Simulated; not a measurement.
A plane-wave DFT run (scalar-relativistic PAW potentials unless the input names others): input and command.

```yaml
crystal:
  lattice:
    - [3.58996224, 0.0, 0.0]
    - [0.0, 3.58996224, 0.0]
    - [0.0, 0.0, 3.58996224]
  atoms:
    - { symbol: Cs, position: [0.0, 0.0, 0.0] }
    - { symbol: Ca, position: [0.5, 0.5, 0.5] }
    - { symbol: F, position: [0.0, 0.5, 0.5] }
    - { symbol: F, position: [0.5, 0.0, 0.5] }
    - { symbol: F, position: [0.5, 0.5, 0.0] }
basis:
  ecutwfc: 420
kpoints:
  mp_grid: { grid: [6, 6, 6] }
hamiltonian:
  xc: pbe
scf:
  occupations: { method: gaussian, width: 0.02 }
  max_iter: 100
output:
  forces: true
  eigenvalues: true
  stress: true
```

```bash
dft run input.yaml --threads 1 --pin off --max-ram 2560MiB --backend cpu --events-out ev --progress --plain --runs-dir out
```

Abridged log:
```
Pseudopotentials: kind: paw
Pseudopotential: Cs, paw, valence charge 9, recommended cutoff 420 eV (normal)
Pseudopotential: Ca, paw, valence charge 10, recommended cutoff 420 eV (normal)
Pseudopotential: F, paw, valence charge 7, recommended cutoff 420 eV (normal)
Functional definition: PBE
Crystal: 5 atoms, lattice volume = 46.267 Å³
Basis set: ecut = 420 eV, 895 PW (Γ), exchange–correlation on 48×48×48 points (8 copies of the dense FFT grid, shifted against one another)
Bands: 25, of which v1, the nominal top of the filled ones, is band 20 counted from 1 (19 counted from 0)
Symmetry: 48 space group operations
Space group: Pm-3m (ITA 221), of the structure as read, at distance tolerance 3.6e-5 Å
k-points: 20 of 216
Initial density: superposition of atomic densities (neutral atoms: chi_scale 0, normalization atom), corrected by the library's trained network
Initial wavefunctions: pseudopotential atomic-orbital guess
Functional: x = pbe(κ = 0.804, μ = 0.21951497), c = pbe(β = 0.06672455)
SCF iter   1: F=—  HF=-9906.789368 eV  |F-HF|=—  |Δ(HF+E_count)|=         —  Δρ=1.26e-2  dr2=8.81e-2  ethr=1.77e-3  ⟨swp⟩=8.2  Hψ=2706  notcnv=0
SCF iter   2: F=—  HF=-9906.765715 eV  |F-HF|=—  |Δ(HF+E_count)|=   2.37e-2  Δρ=6.82e-3  dr2=3.06e-2  ethr=2.20e-4  ⟨swp⟩=2.4  Hψ=821  notcnv=0  defer=20
SCF iter   3: F=—  HF=-9906.752215 eV  |F-HF|=—  |Δ(HF+E_count)|=   1.35e-2  Δρ=1.89e-3  dr2=1.04e-3  ethr=7.66e-5  ⟨swp⟩=3.0  Hψ=936  notcnv=0  defer=20
SCF iter   4: F=—  HF=-9906.751921 eV  |F-HF|=—  |Δ(HF+E_count)|=   2.93e-4  Δρ=6.33e-4  dr2=1.33e-4  ethr=2.59e-6  ⟨swp⟩=2.1  Hψ=952  notcnv=0  defer=19
SCF iter   5: F=—  HF=-9906.751901 eV  |F-HF|=—  |Δ(HF+E_count)|=   1.97e-5  Δρ=1.38e-4  dr2=6.28e-6  ethr=3.34e-7  ⟨swp⟩=2.5  Hψ=855  notcnv=0  defer=19
SCF iter   6: F=—  HF=-9906.753545 eV  |F-HF|=—  |Δ(HF+E_count)|=   1.64e-3  Δρ=8.82e-5  dr2=1.01e-6  ethr=1.57e-8  ⟨swp⟩=2.2  Hψ=904  notcnv=0  defer=18
SCF iter   7: F=—  HF=-9906.753545 eV  |F-HF|=—  |Δ(HF+E_count)|=   6.86e-8  Δρ=4.66e-5  dr2=2.35e-7  ethr=2.53e-9  ⟨swp⟩=2.0  Hψ=639  notcnv=0  defer=18
SCF iter   8: F=-9906.753545 eV  HF=-9906.753545 eV  |F-HF|=3.69e-10  |Δ(HF+E_count)|=   8.25e-8  Δρ=3.45e-6  dr2=1.47e-9  ethr=2.50e-10  ⟨swp⟩=9.3  Hψ=2475  notcnv=0
SCF 1 converged in 8 iterations: F = -9906.753545 eV  dr2 = 1.47e-9
SCF converged after 8 iterations
Free energy (F): -9906.753545 eV
Harris-Foulkes:  -9906.753545 eV  (|F-HF|=3.69e-10)
Internal energy: -9906.753545 eV  (E = F + TS)
E sigma→0 (E₀):  -9906.753545 eV
Fermi energy:    17.240113 eV
--- Forces (eV/Å), atoms counted from 1 ---
  atom   1  Cs     0.00000000     0.00000000     0.00000000
  atom   2  Ca     0.00000000     0.00000000     0.00000000
  atom   3  F      0.00000000     0.00000000     0.00000000
  atom   4  F      0.00000000     0.00000000     0.00000000
  atom   5  F      0.00000000     0.00000000     0.00000000
--- Stress (GPa, compression-positive) ---
      191.681903       0.000000       0.000000
        0.000000     191.681903       0.000000
        0.000000       0.000000     191.681903
  P = ⅓ Tr σ = 191.6819 GPa (1916.819 kbar)
```

The run was meant for a cell not far from equilibrium. What is wrong with this input?

The fault is a lattice far too small (lattice vectors times 0.800). Setting it back cures it. The run converged all the same, with an energy at zero smearing 3.0 eV/atom above the reference's, pressure 191.68 GPa, largest force 0.000 eV/Å, gap on the mesh 6.79 eV, so convergence alone doesn't show that an input is right. A reference run of the cell with lattice vectors 4.4875 0.0000 0.0000; 0.0000 4.4875 0.0000; 0.0000 0.0000 4.4875 Å and the atoms in their places converged with pressure 3.31 GPa, largest force 0.000 eV/Å, gap on the mesh 7.33 eV.

Time: 1.5 s on 1 thread of AMD EPYC 7R43 64-Core Processor (Zen 3) (shared host), peak memory 0.37 GiB.